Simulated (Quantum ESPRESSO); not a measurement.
TaW:

```
Ta W
1.0
    -1.78840    2.17137   -0.10259
    -0.13699   -0.29691    4.71260
     5.35424    2.16371   -0.29821
Ta W
2 2
Direct
  0.00387 0.99699 0.99720
  0.49176 0.00091 0.49558
  0.74953 0.49847 0.25469
  0.25484 0.50364 0.75254
```

The cell comes from a database or a generator and needn't be the stable form of this composition.

Below is the output of Quantum ESPRESSO 7.5 for this cell. Logs are shortened: lines on timing, memory, paths and dates and some standing lists are left out, and cuts for length are marked.

```text
This program is part of the open-source Quantum ESPRESSO suite
     for quantum simulation of materials; please cite
[... 6 lines left out ...]
     --------------------
     sticks:   dense  smooth     PW     G-vecs:    dense   smooth      PW
     Sum        1653     829    247                76433    27013    4509

     Using Slab Decomposition

     bravais-lattice index     =            0
     lattice parameter (alat)  =       5.3194  a.u.
     unit-cell volume          =     490.2334 (a.u.)^3
     number of atoms/cell      =            4
     number of atomic types    =            2
     number of electrons       =        54.00
     number of Kohn-Sham states=           37
     kinetic-energy cutoff     =      55.0000  Ry
     charge density cutoff     =     440.0000  Ry
     scf convergence threshold =      8.0E-10
     mixing beta               =       0.5000
     number of iterations used =            8  plain     mixing
     Exchange-correlation= SLA  PW   PBE  PBE
                           (   1   4   3   4   0   0   0)

     celldm(1)=   5.319422  celldm(2)=   0.000000  celldm(3)=   0.000000
     celldm(4)=   0.000000  celldm(5)=   0.000000  celldm(6)=   0.000000

     crystal axes: (cart. coord. in units of alat)
               a(1) = (  -0.635329   0.771381  -0.036446 )
               a(2) = (  -0.048664  -0.105476   1.674153 )
               a(3) = (   1.902096   0.768660  -0.105938 )

     reciprocal axes: (cart. coord. in units 2 pi/alat)
               b(1) = ( -0.391681  0.976145  0.050114 )
               b(2) = (  0.016489  0.041950  0.600439 )
               b(3) = (  0.395330  0.327120  0.032101 )

     PseudoPot. # 1 for Ta read from file:
     Ta_pbe_v1.uspp.F.UPF
     Pseudo is Ultrasoft + core correction, Zval = 13.0
     Generated by new atomic code, or converted to UPF format
     Using radial grid of  921 points,  7 beta functions with:
                l(1) =   0
                l(2) =   0
                l(3) =   1
                l(4) =   1
                l(5) =   2
                l(6) =   2
                l(7) =   3
     Q(r) pseudized with  6 coefficients,  rinner =    1.300   1.300   1.300
                                                       1.300   1.300   1.300
                                                       1.300

     PseudoPot. # 2 for W  read from file:
     W_pbe_v1.2.uspp.F.UPF
     Pseudo is Ultrasoft + core correction, Zval = 14.0
     Generated by new atomic code, or converted to UPF format
     Using radial grid of  923 points,  8 beta functions with:
                l(1) =   0
                l(2) =   0
                l(3) =   0
                l(4) =   1
                l(5) =   1
                l(6) =   2
                l(7) =   2
                l(8) =   3
     Q(r) pseudized with  6 coefficients,  rinner =    1.350   1.350   1.350
                                                       1.350   1.350   1.350
                                                       1.350

     atomic species   valence    mass     pseudopotential
     Ta               13.00   180.94790     Ta( 1.00)
     W                14.00   183.84000     W ( 1.00)

     No symmetry found

   Cartesian axes

     site n.     atom                  positions (alat units)
         1        Ta     tau(   1) = (   1.8457904   0.6643327   1.5633276  )
         2        Ta     tau(   2) = (   0.6301654   0.7601699  -0.0689036  )
         3        W      tau(   3) = (  -0.0160196   0.7213658   0.7802168  )
         4        W      tau(   4) = (   1.2449818   0.7219014   0.7541522  )

     number of k points=   152  Fermi-Dirac smearing, width (Ry)=  0.0037

     Number of k-points >= 100: set verbosity='high' to print them.

     Dense  grid:    76433 G-vectors     FFT dimensions: (  36,  60,  75)

     Smooth grid:    27013 G-vectors     FFT dimensions: (  25,  45,  54)

     Initial potential from superposition of free atoms

     starting charge      53.7971, renormalised to      54.0000

     negative rho (up, down):  3.157E-01 0.000E+00
     Starting wfcs are   52 randomized atomic wfcs

     Self-consistent Calculation

     iteration #  1     ecut=    55.00 Ry     beta= 0.50
     Davidson diagonalization with overlap
     ethr =  1.00E-02,  avg # of iterations =  2.0

     Threshold (ethr) on eigenvalues was too large:
     Diagonalizing with lowered threshold

     Davidson diagonalization with overlap
     ethr =  2.79E-04,  avg # of iterations =  2.0

     negative rho (up, down):  3.237E-01 0.000E+00

     total energy              =    -601.98263485 Ry
     estimated scf accuracy    <       0.16948803 Ry

     iteration #  2     ecut=    55.00 Ry     beta= 0.50
     Davidson diagonalization with overlap
     ethr =  3.14E-04,  avg # of iterations =  2.0
[... 87 lines left out ...]
     iteration # 12     ecut=    55.00 Ry     beta= 0.50
     Davidson diagonalization with overlap
     ethr =  1.00E-11,  avg # of iterations =  3.7

     negative rho (up, down):  3.350E-01 0.000E+00

     End of self-consistent calculation

     Number of k-points >= 100: set verbosity='high' to print the bands.

     the Fermi energy is    18.8029 ev

!    total energy              =    -601.99998197 Ry
     estimated scf accuracy    <          7.3E-10 Ry
     smearing contrib. (-TS)   =      -0.00159539 Ry
     internal energy E=F+TS    =    -601.99838658 Ry

     The total energy is F=E-TS. E is the sum of the following terms:
     one-electron contribution =     -76.44992771 Ry
     hartree contribution      =      64.63772078 Ry
     xc contribution           =    -166.72277257 Ry
     ewald contribution        =    -423.46340708 Ry

     convergence has been achieved in  12 iterations

     negative rho (up, down):  3.350E-01 0.000E+00

     Forces acting on atoms (cartesian axes, Ry/au):

     atom    1 type  1   force =     0.00244897   -0.00349695    0.00942312
     atom    2 type  1   force =     0.00853755    0.01140407    0.00146879
     atom    3 type  2   force =    -0.00800789   -0.00375676    0.00060760
     atom    4 type  2   force =    -0.00297864   -0.00415035   -0.01149951

     Total force =     0.023432     Total SCF correction =     0.000073

     Computing stress (Cartesian axis) and pressure

     negative rho (up, down):  3.350E-01 0.000E+00
          total   stress  (Ry/bohr**3)                   (kbar)     P=      -99.11
  -0.00137550  -0.00004552   0.00022044         -202.34       -6.70       32.43
  -0.00004552  -0.00006081   0.00067277           -6.70       -8.95       98.97
   0.00022044   0.00067277  -0.00058498           32.43       98.97      -86.05

=------------------------------------------------------------------------------=
   JOB DONE.
=------------------------------------------------------------------------------=
```

Question: What input gives this log?

Answer: Single point with PBE, no spin polarisation. The files as run (others can give the same):

pw.in
```
&CONTROL
  calculation = 'scf'
  prefix = 'pwscf'
  outdir = './tmp'
  pseudo_dir = './pseudo'
  tprnfor = .true.
  tstress = .true.
  disk_io = 'nowf'
/
&SYSTEM
  ibrav = 0
  nat = 4
  ntyp = 2
  ecutwfc = 55
  ecutrho = 440
  nbnd = 37
  occupations = 'smearing'
  smearing = 'fd'
  degauss = 0.00367493
/
&ELECTRONS
  conv_thr = 8d-10
  electron_maxstep = 120
  mixing_beta = 0.5
/
ATOMIC_SPECIES
Ta   180.9479 Ta_pbe_v1.uspp.F.UPF
W    183.8400 W_pbe_v1.2.uspp.F.UPF
CELL_PARAMETERS angstrom
  -1.7883971700    2.1713748500   -0.1025916300
  -0.1369860900   -0.2969064800    4.7126023500
   5.3542420100    2.1637139400   -0.2982065000
ATOMIC_POSITIONS crystal
Ta     0.0038693900    0.9969874700    0.9971981800
Ta     0.4917593800    0.0009076200    0.4955788000
W      0.7495324000    0.4984698700    0.2546861400
W      0.2548388400    0.5036350400    0.7525368900
K_POINTS automatic
10 6 5 0 0 0
```

Potentials or basis: SSSP 1.3 efficiency PBE.
Launch:
```sh
$ OMP_NUM_THREADS=1 pw.x -in pw.in > pw.out
```

Run time: the PBE single point behind this (4 atoms in its input) took 4.4 min of wall time on one thread of Intel Xeon 6975P-C (Granite Rapids). The host was shared, so the time is rough.
